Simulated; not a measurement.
# Sr3SnO under changes of volume

One of the cells (26.844 Å³/atom); the others are scaled copies at fixed shape and fractional positions:

```xyz
5
Lattice="5.1200 0.0000 0.0000 0.0000 5.1200 0.0000 0.0000 0.0000 5.1200" Properties=species:S:1:pos:R:3 pbc="T T T"
Sn    0.0000    0.0000    0.0000
Sr    2.5600    2.5600    0.0000
Sr    2.5600    0.0000    2.5600
Sr    0.0000    2.5600    2.5600
O     2.5600    2.5600    2.5600
```

| Property | Result |
| --- | --- |
| Program | unnamed code |
| Functional | PBE |
| Potentials or basis | built-in PAW |
| Cutoff | 420 eV (not typed: the program's choice for these potentials) |
| k mesh | 5 × 5 × 5 |
| Occupations | fermi-dirac, width 0.05 eV |
| Spin | no spin polarisation |

```csv
volume (Å³/atom),energy over the lowest point (meV/atom),pressure (GPa)
25.233,34.73,5.0
25.770,?,?
26.307,9.97,2.5
26.844,3.38,1.4
27.380,0.16,0.5
27.917,0.00,-0.4
28.454,2.55,-1.1
```

Task: What does the run at 25.770 Å³/atom give?

Result: Energy over the lowest point 20.31 meV/atom; pressure 3.7 GPa.

Worked out: A Birch-Murnaghan fit of order 3 (a polynomial in V^(-2/3)) to the other rows has its minimum at 27.68 Å³/atom with B0 = V·E''(V) = 44 GPa and B' = 4.2. It gives 20.28 meV/atom at 25.770 Å³/atom, against the run's 20.31, and -dE/dV = 3.7 GPa, against 3.7.

Energies are extrapolated to zero smearing.

Cost: 7 timed runs behind this (PBE single point; inputs of 5 atoms) needed 1.5 to 2 s of wall time each (median 1.6 s), on 2 threads of Arm Neoverse V1. Launch command: `dft run input.yaml --threads 2 --pin off --max-ram 5120MiB --backend cpu --events-out ev --progress --plain --runs-dir out`. The hosts were shared, and the program was a development build.
